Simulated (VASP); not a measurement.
# MgTe (P6_3mc) in VASP: a series of runs

One crystal, MgTe, is run at these levels: r2SCAN50, HSE06, PBE, LDA; tasks: band structure.

Everything below comes from runs of VASP 6.6.1. Logs are shortened: lines on timing, memory, paths and dates and some standing lists are left out, and cuts for length are marked.

### 1 The structure

It takes space group P6_3mc (No. 186, hexagonal). Conventional cell: a = 4.520 Å, b = 4.520 Å, c = 7.330 Å, α = 90.00°, β = 90.00°, γ = 120.00°. Around Te (site symmetry 3m) lie 4 Mg at 2.74 to 2.82 Å. Around Mg (site symmetry 3m) lie 4 Te at 2.74 to 2.82 Å.

### 2 Band structure, r2SCAN50

POSCAR

```
MgTe
1.0
    4.5200000000      0.0000000000      0.0000000000
   -2.2600000000      3.9144348251      0.0000000000
    0.0000000000      0.0000000000      7.3300000000
Te Mg
2 2
Direct
    0.6666666667      0.3333333333      0.8850000000
    0.3333333333      0.6666666667      0.3850000000
    0.6666666667      0.3333333333      0.5000000000
    0.3333333333      0.6666666667      0.0000000000
```

INCAR.step1

```
  PREC = Accurate
  ENCUT = 520
  EDIFF = 1E-5
  ISMEAR = -1
  SIGMA = 0.05
  LREAL = F
  LASPH = T
  NELM = 80
  ALGO = Normal
  ISIF = 2
  LWAVE = T
  LCHARG = F
  GGA = PE
```

INCAR.step2

```
  PREC = Accurate
  ENCUT = 520
  EDIFF = 1E-6
  ISMEAR = -1
  SIGMA = 0.05
  LREAL = F
  LASPH = T
  NELM = 80
  ALGO = Normal
  ISIF = 2
  LWAVE = F
  LCHARG = F
  METAGGA = R2SCAN
  LHFCALC = T
  AEXX = 0.5
  LMIXTAU = T
  PRECFOCK = Fast
  ISTART = 1
  HFRCUT = -1
```

KPOINTS

```
Automatic mesh
0
Gamma
  4 4 2
```

KPOINTS_OPT

```
path GMKGALHA,LM,KH
10
line-mode
reciprocal
 0.0000000000  0.0000000000  0.0000000000  G
 0.5000000000  0.0000000000  0.0000000000  M

 0.5000000000  0.0000000000  0.0000000000  M
 0.3333333333  0.3333333333  0.0000000000  K

 0.3333333333  0.3333333333  0.0000000000  K
 0.0000000000  0.0000000000  0.0000000000  G

 0.0000000000  0.0000000000  0.0000000000  G
 0.0000000000  0.0000000000  0.5000000000  A

 0.0000000000  0.0000000000  0.5000000000  A
 0.5000000000  0.0000000000  0.5000000000  L

 0.5000000000  0.0000000000  0.5000000000  L
 0.3333333333  0.3333333333  0.5000000000  H

 0.3333333333  0.3333333333  0.5000000000  H
 0.0000000000  0.0000000000  0.5000000000  A

 0.5000000000  0.0000000000  0.5000000000  L
 0.5000000000  0.0000000000  0.0000000000  M

 0.3333333333  0.3333333333  0.0000000000  K
 0.3333333333  0.3333333333  0.5000000000  H
```

Potentials or basis: VASP PAW PBE potentials, release 64 (Te, Mg).

Run with:

```
cat potpaw_PBE.64/Te/POTCAR potpaw_PBE.64/Mg/POTCAR > POTCAR
cp INCAR.step1 INCAR
mpirun -np 1 vasp_std > vasp.out
cp INCAR.step2 INCAR
mpirun -np 1 vasp_std > vasp.out
```

OUTCAR:

```text
PREC = Accurate
   ENCUT = 520
   EDIFF = 1E-6
   ISMEAR = -1
   LREAL = F
   LASPH = T
   NELM = 80
   ISIF = 2
   METAGGA = R2SCAN
   LHFCALC = T
   AEXX = 0.5
   PRECFOCK = Fast
   ISTART = 1

 ion  position               nearest neighbor table
   1  0.667  0.333  0.885-   4 2.74   4 2.74   4 2.74   3 2.82
   2  0.333  0.667  0.385-   3 2.74   3 2.74   3 2.74   4 2.82
   3  0.667  0.333  0.500-   2 2.74   2 2.74   2 2.74   1 2.82
   4  0.333  0.667  0.000-   1 2.74   1 2.74   1 2.74   2 2.82

  LATTYP: Found a hexagonal cell.
 ALAT       =     4.5200000000
 C/A-ratio  =     1.6216814159

  Lattice vectors:

 A1 = (   4.5200000000,   0.0000000000,   0.0000000000)
 A2 = (  -2.2600000000,   3.9144348251,   0.0000000000)
 A3 = (   0.0000000000,   0.0000000000,   7.3300000000)

Analysis of symmetry for initial positions (statically):
=====================================================================
 Subroutine PRICEL returns:
 Original cell was already a primitive cell.

 Routine SETGRP: Setting up the symmetry group for a
 hexagonal supercell.

 Subroutine GETGRP returns: Found 12 space group operations
 (whereof  6 operations were pure point group operations)
 out of a pool of 24 trial point group operations.

The static configuration has the point symmetry C_3v.
 The point group associated with its full space group is C_6v.

Analysis of symmetry for dynamics (positions and initial velocities):
=====================================================================
 Subroutine PRICEL returns:
 Original cell was already a primitive cell.

 Routine SETGRP: Setting up the symmetry group for a
 hexagonal supercell.

 Subroutine GETGRP returns: Found 12 space group operations
 (whereof  6 operations were pure point group operations)
 out of a pool of 24 trial point group operations.

The dynamic configuration has the point symmetry C_3v.
 The point group associated with its full space group is C_6v.

 Subroutine INISYM returns: Found 12 space group operations
 (whereof  6 operations are pure point group operations),
 and found     1 'primitive' translations

----------------------------------------------------------------------------------------

                                     Primitive cell

  volume of cell :     129.6915

  direct lattice vectors                    reciprocal lattice vectors
     4.520000000  0.000000000  0.000000000     0.221238938  0.127732360  0.000000000
    -2.260000000  3.914434825  0.000000000     0.000000000  0.255464721  0.000000000
     0.000000000  0.000000000  7.330000000     0.000000000  0.000000000  0.136425648

  length of vectors
     4.520000000  4.520000000  7.330000000     0.255464721  0.255464721  0.136425648

  position of ions in fractional coordinates (direct lattice)
     0.666666667  0.333333333  0.885000000
     0.333333333  0.666666667  0.385000000
     0.666666667  0.333333333  0.500000000
     0.333333333  0.666666667  0.000000000

  ion indices of the primitive-cell ions
   primitive index   ion index
                 1           1
                 2           2
                 3           3
                 4           4

----------------------------------------------------------------------------------------

 KPOINTS: Automatic mesh

Automatic generation of k-mesh.
 Grid dimensions read from file:
 generate k-points for:    4    4    2

 Generating k-lattice:

  Cartesian coordinates                     Fractional coordinates (reciprocal lattice)
     0.055309735  0.031933090  0.000000000     0.250000000  0.000000000  0.000000000
     0.000000000  0.063866180  0.000000000     0.000000000  0.250000000  0.000000000
     0.000000000  0.000000000  0.068212824     0.000000000  0.000000000  0.500000000

  Length of vectors
     0.063866180  0.063866180  0.068212824

  Shift w.r.t. Gamma in fractional coordinates (k-lattice)
     0.000000000  0.000000000  0.000000000

 Subroutine IBZKPT returns following result:
 ===========================================

 Found      8 irreducible k-points:

 Following reciprocal coordinates:
            Coordinates               Weight
  0.000000  0.000000  0.000000      1.000000
  0.250000 -0.000000  0.000000      6.000000
  0.500000 -0.000000  0.000000      3.000000
  0.250000  0.250000  0.000000      6.000000
  0.000000  0.000000  0.500000      1.000000
  0.250000 -0.000000  0.500000      6.000000
  0.500000 -0.000000  0.500000      3.000000
  0.250000  0.250000  0.500000      6.000000
   k-points           NKPTS =      8   k-points in BZ     NKDIM =     32   number of bands    NBANDS=     12
   number of dos      NEDOS =    301   number of ions     NIONS =      4
   total plane-waves  NPLWV =  72576
   dimension x,y,z NGX =    36 NGY =   36 NGZ =   56
   dimension x,y,z NGXF=    72 NGYF=   72 NGZF=  112
   ions per type =               2   2
   NGX,Y,Z   is equivalent  to a cutoff of  13.24, 13.24, 12.70 a.u.
   NGXF,Y,Z  is equivalent  to a cutoff of  26.48, 26.48, 25.40 a.u.
 SYSTEM =  unknown system
   PREC   = accura    normal or accurate (medium, high low for compatibility)
   ISTART =      1    job   : 0-new  1-cont  2-samecut
   ICHARG =      0    charge: 1-file 2-atom 10-const
   ISPIN  =      1    spin polarized calculation?
   LNONCOLLINEAR =      F non collinear calculations
   LSORBIT =      F    spin-orbit coupling
   LASPH  =      T    aspherical Exc in radial PAW
   ENCUT  =  520.0 eV  38.22 Ry    6.18 a.u.   8.40  8.40 13.63*2*pi/ulx,y,z
   NELM   =     80;   NELMIN=  2; NELMDL=  0     # of ELM steps
   EDIFF  = 0.1E-05   stopping-criterion for ELM
   LREAL  =      F    real-space projection
   EDIFFG = 0.1E-04   stopping-criterion for IOM
   NSW    =      0    number of steps for IOM
   IBRION =     -1    ionic relax: 0-MD 1-quasi-New 2-CG
   NFREE  =      0    steps in history (QN), initial steepest desc. (CG)
   ISIF   =      2    stress and relaxation
   ISYM   =      3    0-nonsym 1-usesym 2-fastsym
   POTIM  = 0.5000    time-step for ionic-motion
   TEBEG  =    0.0;   TEEND  =   0.0 temperature during run
   PSTRESS=    0.0 pullay stress
   NELECT =      16.0000    total number of electrons
   NUPDOWN=      -1.0000    fix difference up-down
   EMIN   =  10.00;   EMAX   =-10.00  energy-range for DOS
   EFERMI =   0.00;   METHOD = LEGACY
   ISMEAR =    -1;   SIGMA  =   0.05  broadening in eV -4-tet -1-fermi 0-gaus
   EFERMI_NEDOS =   21; number of points for ismear=-14 and -15
   IALGO  =     38    algorithm
   IMIX   =      1    mixing-type and parameters
     AMIX     =   0.40;   BMIX     =  1.00
     AMIX_MAG =   1.60;   BMIX_MAG =  1.00
  volume/ion in A,a.u.               =      32.42       218.80
  Fermi-wavevector in a.u.,A,eV,Ry     =   0.814975  1.540080  9.036777  0.664184
  Thomas-Fermi vector in A             =   1.924979
   LORBIT       =      0    0 simple, 1 ext, 2 COOP (PROOUT), +10 PAW based schemes
   METAGGA = R2SCAN    functional components
   LHFCALC =     T    Hartree Fock is set to
   PRECFOCK=fast      Normal, Fast or Accurate (Low or Medium for compatibility)
   ENCUT4O =  -1.0   cutoff for four orbital integrals eV
   NKREDX  =     1    reduce k-point grid by
   NKREDY  =     1    reduce k-point grid by
   NKREDZ  =     1    reduce k-point grid by
   AEXX    =    0.5000 exact exchange contribution
   HFSCREEN=    0.0000 screening length (either q_TF or 0.3 A-1)
   HFSCREENC=   0.0000 screening length for correlation (either q_TF or 0.3 A-1)
   ENCUTFOCK=  -1.0 apply spherical cutoff to Coloumb kernel
   IVDW    =     0    specifies the selected vdW correction
   LEPSILON=     F    determine dielectric tensor
   LRPA    =     F    only Hartree local field effects (RPA)
 non-spin polarized calculation
  energy-cutoff  :      520.00
  volume of cell :      129.69
 maximum number of plane-waves:      3532
 NGX is ok and might be reduce to    36
  NGX = 18; NGY = 18; NGZ = 30

 number of electron      16.0000000 magnetization

 Free energy of the ion-electron system (eV)
  ---------------------------------------------------
  ext. energy  EPLUGINS =         0.00000000
  ---------------------------------------------------
  free energy    TOTEN  =       -45.63139252 eV

  energy without entropy =      -45.63139252  energy(sigma->0) =      -45.63139252

 E-fermi :   1.4203     XC(G=0):  -4.7768

 val. band max:        0.3492980684   @ k =   0.0000   0.0000   0.0000
 cond. band min:       5.9067296696   @ k =   0.0000   0.0000   0.0000
 fundamental gap:      5.5574316012
 Fermi energy:         1.4202687165

 k-point     1 :       0.0000    0.0000    0.0000
  band No.  band energies     occupation
      1     -12.1917      2.00000
      2     -11.3469      2.00000
      3      -3.7289      2.00000
      4      -0.4206      2.00000
      5      -0.4206      2.00000
      6       0.1972      2.00000
      7       0.1972      2.00000
      8       0.3493      2.00000
      9       5.9067      0.00000
     10       6.4033      0.00000
     11       8.9762      0.00000
     12       8.9762      0.00000

 k-point     2 :       0.2500   -0.0000    0.0000
  band No.  band energies     occupation
      1     -11.8384      2.00000
      2     -11.1617      2.00000
      3      -3.2581      2.00000
      4      -2.1723      2.00000
      5      -1.6445      2.00000
      6      -0.9433      2.00000
      7      -0.0755      2.00000
      8      -0.0297      2.00000
      9       7.0648      0.00000
     10       7.4139      0.00000
     11       8.6160      0.00000
     12       9.3462      0.00000

 k-point     3 :       0.5000   -0.0000    0.0000
  band No.  band energies     occupation
      1     -11.3695      2.00000
      2     -11.0741      2.00000
      3      -3.6058      2.00000
      4      -3.0118      2.00000
      5      -2.1188      2.00000
      6      -1.3516      2.00000
      7      -0.8841      2.00000
      8      -0.3706      2.00000
      9       6.4455      0.00000
     10       7.3250      0.00000
     11       7.7755      0.00000
     12       9.2361      0.00000

 k-point     4 :       0.2500    0.2500    0.0000
  band No.  band energies     occupation
      1     -11.3762      2.00000
      2     -11.0512      2.00000
      3      -3.0653      2.00000
      4      -2.9017      2.00000
      5      -2.0835      2.00000
      6      -1.9917      2.00000
      7      -1.0954      2.00000
      8      -0.7732      2.00000
      9       7.2035      0.00000
     10       8.6948      0.00000
     11       9.0782      0.00000
     12       9.1450      0.00000

 k-point     5 :       0.0000    0.0000    0.5000
  band No.  band energies     occupation
      1     -11.8060      2.00000
      2     -11.8060      2.00000
      3      -2.0809      2.00000
      4      -2.0809      2.00000
      5      -0.1341      2.00000
      6      -0.1341      2.00000
      7      -0.1341      2.00000
      8      -0.1341      2.00000
      9       6.9807      0.00000
     10       6.9807      0.00000
     11       9.2308      0.00000
     12       9.2308      0.00000

 k-point     6 :       0.2500   -0.0000    0.5000
  band No.  band energies     occupation
      1     -11.5228      2.00000
      2     -11.5228      2.00000
      3      -2.6420      2.00000
      4      -2.6420      2.00000
      5      -0.9477      2.00000
      6      -0.9477      2.00000
      7      -0.5517      2.00000
      8      -0.5517      2.00000
      9       7.2989      0.00000
     10       7.2989      0.00000
     11       8.6924      0.00000
     12       8.6924      0.00000

 k-point     7 :       0.5000   -0.0000    0.5000
  band No.  band energies     occupation
      1     -11.2195      2.00000
      2     -11.2195      2.00000
      3      -3.7049      2.00000
      4      -3.7049      2.00000
      5      -0.9088      2.00000
      6      -0.9088      2.00000
      7      -0.8005      2.00000
      8      -0.8005      2.00000
      9       6.5700      0.00000
     10       6.5700      0.00000
     11       7.7756      0.00000
     12       7.7756      0.00000

 k-point     8 :       0.2500    0.2500    0.5000
  band No.  band energies     occupation
      1     -11.2146      2.00000
      2     -11.2146      2.00000
      3      -3.3547      2.00000
      4      -3.3547      2.00000
      5      -1.7500      2.00000
      6      -1.7500      2.00000
      7      -0.5829      2.00000
      8      -0.5829      2.00000
      9       7.4018      0.00000
     10       7.4018      0.00000
     11       8.8952      0.00000
     12       8.8952      0.00000

------------------------ aborting loop because EDIFF is reached ----------------------------------------

  FORCE on cell =-STRESS in cart. coord.  units (eV):
  Direction    XX          YY          ZZ          XY          YZ          ZX
  --------------------------------------------------------------------------------------
  -------------------------------------------------------------------------------------
  Total        0.6182038      0.6182038     -0.6589727      0.0000000      0.0000000      0.0000000
  in kB        7.6371406      7.6371406     -8.1407895      0.0000000      0.0000000      0.0000000
  external PRESSURE =       2.3778305 kB  Pullay stress =       0.0000000 kB

 VOLUME and BASIS-vectors are now :
 -----------------------------------------------------------------------------
  energy-cutoff  :      520.00
  volume of cell :      129.69
      direct lattice vectors                 reciprocal lattice vectors
     4.520000000  0.000000000  0.000000000     0.221238938  0.127732360  0.000000000
    -2.260000000  3.914434825  0.000000000     0.000000000  0.255464721  0.000000000
     0.000000000  0.000000000  7.330000000     0.000000000  0.000000000  0.136425648

 POSITION                                       TOTAL-FORCE (eV/Angst)
 -----------------------------------------------------------------------------------
      2.26000      1.30481      6.48705        -0.000000     -0.000000     -0.228517
     -0.00000      2.60962      2.82205         0.000000      0.000000     -0.228517
      2.26000      1.30481      3.66500         0.000000     -0.000000      0.228517
     -0.00000      2.60962      0.00000        -0.000000      0.000000      0.228517
 -----------------------------------------------------------------------------------
    total drift:                                0.000001     -0.000009      0.000729

  FREE ENERGIE OF THE ION-ELECTRON SYSTEM (eV)
  ---------------------------------------------------
  free  energy   TOTEN  =       -45.6313925174 eV

  energy  without entropy=      -45.6313925173  energy(sigma->0) =      -45.63139252
```

Wall time 14 min (1 thread of Intel Xeon Platinum 8559C (Emerald Rapids), shared host); peak memory 0.31 GiB.

What came out:

```
Free energy             : -45.6314 eV
Pressure                : 0.2 GPa
Largest force           : 0.229 eV/Å
Band gap on the k mesh  : 5.56 eV, direct
Band gap along the path : 5.56 eV, direct
```

Forces on the atoms (eV/Å):
```
Te   0.000  0.000 -0.229
Te   0.000  0.000 -0.229
Mg   0.000  0.000  0.229
Mg   0.000  0.000  0.229
```

Levels at the corners of the path, in eV from the valence-band top:
```tsv
point	band 4	band 5	band 6	band 7	band 8	band 9	band 10	band 11	band 12
Γ	-0.77	-0.77	-0.15	-0.15	0.00	5.56	6.05	8.63	8.65
M	-3.36	-2.47	-1.70	-1.23	-0.72	6.10	6.98	7.43	8.89
M	-3.36	-2.47	-1.70	-1.23	-0.72	6.10	6.98	7.43	8.89
K	-3.24	-3.11	-1.88	-1.77	-1.77	6.44	9.36	9.46	9.53
K	-3.24	-3.11	-1.88	-1.77	-1.77	6.44	9.35	9.44	9.75
Γ	-0.77	-0.77	-0.15	-0.15	0.00	5.56	6.05	8.63	8.98
Γ	-0.77	-0.77	-0.15	-0.15	0.00	5.56	6.05	8.63	8.68
A	-2.43	-0.48	-0.48	-0.48	-0.48	6.63	6.63	8.88	8.89
A	-2.43	-0.48	-0.48	-0.48	-0.48	6.63	6.63	8.88	8.89
L	-4.05	-1.26	-1.26	-1.15	-1.15	6.22	6.22	7.43	7.43
L	-4.05	-1.26	-1.26	-1.15	-1.15	6.22	6.22	7.43	7.43
H	-3.74	-2.58	-2.58	-0.83	-0.83	7.09	7.09	8.30	8.30
H	-3.74	-2.58	-2.58	-0.83	-0.83	7.09	7.09	8.30	8.30
A	-2.43	-0.48	-0.48	-0.48	-0.48	6.63	6.63	8.88	8.89
L	-4.05	-1.26	-1.26	-1.15	-1.15	6.22	6.22	7.43	7.43
M	-3.36	-2.47	-1.70	-1.23	-0.72	6.10	6.98	7.43	8.89
K	-3.24	-3.11	-1.88	-1.77	-1.77	6.44	9.35	9.45	9.71
H	-3.74	-2.58	-2.58	-0.83	-0.83	7.09	7.09	8.30	8.30
```

Caveat: the k mesh is coarse (spacing up to 0.43 Å⁻¹), so the values aren't converged, least of all with exact exchange; the PAW data sets were made with another functional, which shifts forces and pressure a little; spin-orbit coupling is left out, which moves the levels of the heavy elements.

[end of part 1 of 3]
